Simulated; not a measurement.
## How the vibrations of W₃N₄ change with volume

Theory: DFT PBE, scalar-relativistic, plane waves, PAW. Settings: 420 eV plane-wave cutoff, Γ-centred 8×8×8 mesh, Fermi-Dirac smearing of 0.15 eV. No spin polarisation. Phonons by linear response, acoustic sum rule imposed.

Equilibrium structure at this level:
```
W N
1.0
     4.21730    0.00000    0.00000
     0.00000    4.21730    0.00000
     0.00000    0.00000    4.21730
W N
3 4
Direct
  0.50000 0.50000 0.00000
  0.00000 0.50000 0.50000
  0.50000 0.00000 0.50000
  0.50000 0.50000 0.50000
  0.50000 0.00000 0.00000
  0.00000 0.50000 0.00000
  0.00000 0.00000 0.50000
```

In a metal, frequencies depend on the k mesh and the smearing, soft modes most. Spin–orbit coupling is left out, which can shift energies with elements as heavy as these.

Cells at 0.98 and 1.02 times the equilibrium volume were relaxed in shape and atoms as far as symmetry leaves them free; γ = −d ln ν / d ln V, modes matched by rank.

(1) Give the optical frequencies at Γ (cm⁻¹) at the three volumes and the mode Grüneisen parameters.

(2) What pressures hold the two strained cells, and what bulk modulus follows?

## Answers

(1)
| 0.98 V | V | 1.02 V | γ | degeneracy |
| --- | --- | --- | --- | --- |
| 317i | 312i | 307i | – | 3 |
| 100i | 97i | 94i | – | 3 |
| 324 | 294 | 259 | 5.64 | 3 |
| 416 | 395 | 370 | 2.90 | 3 |
| 440 | 405 | 371 | 4.25 | 3 |
| 467 | 448 | 435 | 1.81 | 3 |

i marks imaginary modes: the cell is unstable against these displacements at all three volumes, and γ isn't given for them.

(2) 7.28 GPa at 0.98 V and -6.51 GPa at 1.02 V, so B = −dP/d ln V ≈ 345 GPa.

Wall time of the runs, where recorded: PBE single point (2 runs, 7 atoms), 1.4 to 1.9 s each; PBE cell relaxation (7 atoms), 7.1 s; PBE phonon run (3 runs), 54 s to 2 min each. They ran on 2 threads of Arm Neoverse V1 or Intel Xeon 6975P-C (Granite Rapids). Launch command of the longest: `dft run input.yaml --threads 2 --pin off --max-ram 7168MiB --backend cpu --events-out ev --progress --plain --runs-dir out`. Each time covers all that its run computed. The hosts were shared with other jobs. The program was a development build.
